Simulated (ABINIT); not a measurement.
# Ti (P6_3/mmc) in ABINIT: a series of runs, part 2 of 2

ABINIT 10.8.3 (patched build). Earlier steps stand in the parts before.

### 3 Equation of state, BP86

Input file run.abi:

```
# Datasets: one volume each
ndtset 7
getwfk -1
scalecart1 3*0.9795861087
scalecart2 3*0.9864848297
scalecart3 3*0.9932883884
scalecart4 3*1.0000000000
scalecart5 3*1.0066227096
scalecart6 3*1.0131594038
scalecart7 3*1.0196128224

# Pseudopotentials
pp_dirpath "./"
pseudos "Ti.GGA_PBE-JTH.xml"

# Structure
acell 5.5746920676 5.5746920677 8.8439182632
rprim
     1.0000000000     0.0000000000     0.0000000000
    -0.5000000000     0.8660254038     0.0000000000
     0.0000000000     0.0000000000     1.0000000000
ntypat 1
znucl 22
natom 2
typat 1 1
xred
     0.6666666667     0.3333333333     0.7500000000
     0.3333333333     0.6666666667     0.2500000000

# Plane-wave basis
ecut 15.0
pawecutdg 30.0

# k points
kptopt 1
ngkpt 10 10 6
nshiftk 1
shiftk 0.0 0.0 0.0

# Exchange and correlation
ixc -106132

# Bands and occupations
nband 16
occopt 3
tsmear 0.05 eV

# SCF cycle
nstep 100
tolvrs 1.0e-9

# Output
iomode 3
prtwf 1
prtden 0
prteig 0
prtebands 0
enunit 1
```

Potentials or basis: JTH PAW PBE v2.0.

Launch:

```console
abinit run.abi > log 2>&1
```

run.abo:

```text
.Version 10.8.3 of ABINIT
 DATASET    1 : space group P6_3/m m c (#194); Bravais hP (primitive hexag.)
================================================================================
 Values of the parameters that define the memory need for DATASET  1.
     intxc =       0    ionmov =       0      iscf =      17    lmnmax =      18
     lnmax =       6     mgfft =      32  mpssoang =       3    mqgrid =    3001
     natom =       2  nloc_mem =       2    nspden =       1   nspinor =       1
    nsppol =       1      nsym =      24    n1xccc =       1    ntypat =       1
    occopt =       3   xclevel =       2
       mpw =         634          nfft =       12800          nkpt =          56
 PAW method is used; the additional fine FFT grid is defined by:
   mgfftf=        45    nfftf =     40500
================================================================================
================================================================================
[... 71 lines left out ...]
 DATASET    7 : space group P6_3/m m c (#194); Bravais hP (primitive hexag.)
================================================================================
 Values of the parameters that define the memory need for DATASET  7.
     intxc =       0    ionmov =       0      iscf =      17    lmnmax =      18
     lnmax =       6     mgfft =      32  mpssoang =       3    mqgrid =    3001
     natom =       2  nloc_mem =       2    nspden =       1   nspinor =       1
    nsppol =       1      nsym =      24    n1xccc =       1    ntypat =       1
    occopt =       3   xclevel =       2
       mpw =         715          nfft =       12800          nkpt =          56
 PAW method is used; the additional fine FFT grid is defined by:
[... 1361 lines left out ...]
            acell      5.5746920676E+00  5.5746920677E+00  8.8439182632E+00 Bohr
           etotal1    -1.1731269475E+02
           etotal2    -1.1731333092E+02
           etotal3    -1.1731355672E+02
           etotal4    -1.1731340873E+02
           etotal5    -1.1731293113E+02
           etotal6    -1.1731214264E+02
           etotal7    -1.1731107424E+02
            fcart1    -0.0000000000E+00 -0.0000000000E+00 -0.0000000000E+00
                      -0.0000000000E+00 -0.0000000000E+00 -0.0000000000E+00
            fcart2    -1.2240744983E-28 -7.0671974110E-29  1.2945055270E-22
                       1.2240744983E-28  7.0671974110E-29 -1.2945055270E-22
            fcart3    -0.0000000000E+00  5.6150323436E-29  2.5712775448E-22
                      -0.0000000000E+00 -5.6150323436E-29 -2.5712775448E-22
            fcart4     4.8301236920E-29  1.3943366069E-28 -0.0000000000E+00
                      -4.8301236920E-29 -1.3943366069E-28 -0.0000000000E+00
            fcart5    -4.7983456423E-29 -8.3109784445E-29 -2.5372168780E-22
                       4.7983456423E-29  8.3109784445E-29  2.5372168780E-22
[... 38 lines left out ...]
                       0.0000000000E+00  0.0000000000E+00  2.0164018406E-13
           xangst1     1.4448895093E+00  8.3420734720E-01  3.4383472392E+00
                      -1.7279201548E-11  1.6684146944E+00  1.1461157464E+00
           xangst2     1.4550651228E+00  8.4008224037E-01  3.4625617499E+00
                      -1.7401297419E-11  1.6801644807E+00  1.1541872500E+00
           xangst3     1.4651003719E+00  8.4587609413E-01  3.4864422409E+00
                      -1.7520788726E-11  1.6917521883E+00  1.1621474136E+00
           xangst4     1.4749999990E+00  8.5159164650E-01  3.5099999976E+00
                      -1.7639271410E-11  1.7031832930E+00  1.1699999992E+00
           xangst5     1.4847684956E+00  8.5723149067E-01  3.5332457083E+00
                      -1.7755826703E-11  1.7144629813E+00  1.1777485694E+00
           xangst6     1.4944101196E+00  8.6279808485E-01  3.5561895049E+00
                      -1.7871379971E-11  1.7255961697E+00  1.1853965016E+00
           xangst7     1.5039289120E+00  8.6829376222E-01  3.5788410042E+00
                      -1.7985123351E-11  1.7365875244E+00  1.1929470014E+00
             xred      6.6666666667E-01  3.3333333333E-01  7.5000000000E-01
                       3.3333333333E-01  6.6666666667E-01  2.5000000000E-01
 Calculation completed.
```

What came out:

```
Equilibrium volume                        : 17.32 Å³/atom
Bulk modulus at fixed shape and positions : 111 GPa
Pressure derivative of the bulk modulus   : 3.7
```

Energy against volume, from the lowest point:
| volume (Å³/atom) | energy (meV/atom) |
| --- | --- |
| 16.577 | 11.73 |
| 16.930 | 3.07 |
| 17.283 | 0.00 |
| 17.636 | 2.01 |
| 17.988 | 8.51 |
| 18.341 | 19.24 |
| 18.694 | 33.78 |

Caveat: pressures at fixed basis lie under the slope of the energies; the cell was scaled at fixed shape and fractional positions, which overstates the stiffness of a crystal with free parameters, most of all of layers and chains; the PAW data sets were made with another functional, which shifts forces and pressure a little.

### 4 Equation of state, AM05

Changes to run.abi since step 3:

```diff
@@ -1,2 +1 @@
-# Datasets: one volume each
 ndtset 7
@@ -11,3 +10,2 @@
 
-# Pseudopotentials
 pp_dirpath "./"
@@ -15,4 +13,3 @@
 
-# Structure
-acell 5.5746920676 5.5746920677 8.8439182632
+acell 2.95 2.95 4.68 Angstrom
 rprim
@@ -29,3 +26,2 @@
 
-# Plane-wave basis
 ecut 15.0
@@ -33,3 +29,2 @@
 
-# k points
 kptopt 1
@@ -39,6 +34,4 @@
 
-# Exchange and correlation
-ixc -106132
+ixc -120135
 
-# Bands and occupations
 nband 16
@@ -47,3 +40,2 @@
 
-# SCF cycle
 nstep 100
@@ -51,3 +43,2 @@
 
-# Output
 iomode 3
```

Launch:

```console
abinit run.abi > log 2>&1
```

The run converged. Its results:

```
Equilibrium volume                        : 16.80 Å³/atom
Bulk modulus at fixed shape and positions : 116 GPa
Pressure derivative of the bulk modulus   : 3.4
```

Energy against volume, from the lowest point:
```csv
volume (Å³/atom),energy (meV/atom)
16.577,0.74
16.930,0.00
17.283,4.44
17.636,13.60
17.988,27.14
18.341,44.65
18.694,65.69
```

Caveat: pressures at fixed basis lie under the slope of the energies; the cell was scaled at fixed shape and fractional positions, which overstates the stiffness of a crystal with free parameters, most of all of layers and chains; the PAW data sets were made with another functional, which shifts forces and pressure a little.

### 5 Equation of state, LDA

Input file run.abi:

```
# Datasets: one volume each
ndtset 7
getwfk -1
scalecart1 3*0.9795861087
scalecart2 3*0.9864848297
scalecart3 3*0.9932883884
scalecart4 3*1.0000000000
scalecart5 3*1.0066227096
scalecart6 3*1.0131594038
scalecart7 3*1.0196128224

# Pseudopotentials
pp_dirpath "./"
pseudos "Ti.LDA_PW-JTH.xml"

# Structure
acell 3*1.0 Angstrom
rprim
     2.9500000000     0.0000000000     0.0000000000
    -1.4750000000     2.5547749412     0.0000000000
     0.0000000000     0.0000000000     4.6800000000
ntypat 1
znucl 22
natom 2
typat 1 1
xred
     0.6666666667     0.3333333333     0.7500000000
     0.3333333333     0.6666666667     0.2500000000

# Plane-wave basis
ecut 10.0
pawecutdg 20.0

# k points
kptopt 1
ngkpt 10 10 6
nshiftk 1
shiftk 0.0 0.0 0.0

# Exchange and correlation
ixc 7

# Bands and occupations
nband 16
occopt 3
tsmear 0.05 eV

# SCF cycle
nstep 100
tolvrs 1.0e-9

# Output
iomode 3
prtwf 1
prtden 0
prteig 0
prtebands 0
enunit 1
```

Potentials or basis: JTH PAW LDA v2.0.

Launch:

```console
abinit run.abi > log 2>&1
```

The run converged. Its results:

- Equilibrium volume: 16.07 Å³/atom (rough: see the caveat)
- Bulk modulus at fixed shape and positions: 124 GPa (rough)

Energy against volume, from the lowest point:
```csv
volume (Å³/atom),energy (meV/atom)
16.577,0.00
16.930,10.57
17.283,25.36
17.636,45.03
17.988,68.50
18.341,94.60
18.694,124.89
```

Caveat: the cutoff is too short for stress, so the log's stress isn't used; pressures at fixed basis lie under the slope of the energies; the minimum lies near or beyond the end of the volumes run; the cell was scaled at fixed shape and fractional positions, which overstates the stiffness of a crystal with free parameters, most of all of layers and chains.

### 6 Overview

```tsv
task	level	potentials or basis	cutoff (eV)	fine-grid cutoff	V0 of scaled cells (Å³/atom)	B0 (GPa)
band structure	HCTH407	JTH PAW PBE v2.0	408	816.342 eV	-	-
equation of state	BP86	JTH PAW PBE v2.0	408	816.342 eV	17.32	111
equation of state	AM05	JTH PAW PBE v2.0	408	816.342 eV	16.80	116
equation of state	LDA	JTH PAW LDA v2.0	272	544.228 eV	-	-
```

Alike in all rows: no spin polarisation; cell as given; k mesh 10 × 10 × 6; smearing fermi-dirac 0.05 eV.

Caveats: the PAW data sets were made with another functional, which shifts forces and pressure a little (some runs); pressures at fixed basis lie under the slope of the energies (some runs); the cell was scaled at fixed shape and fractional positions, which overstates the stiffness of a crystal with free parameters, most of all of layers and chains (some runs); the minimum lies near or beyond the end of the volumes run (some runs).

Total energies depend on the potentials used, so only differences within one code and one set of settings carry meaning.
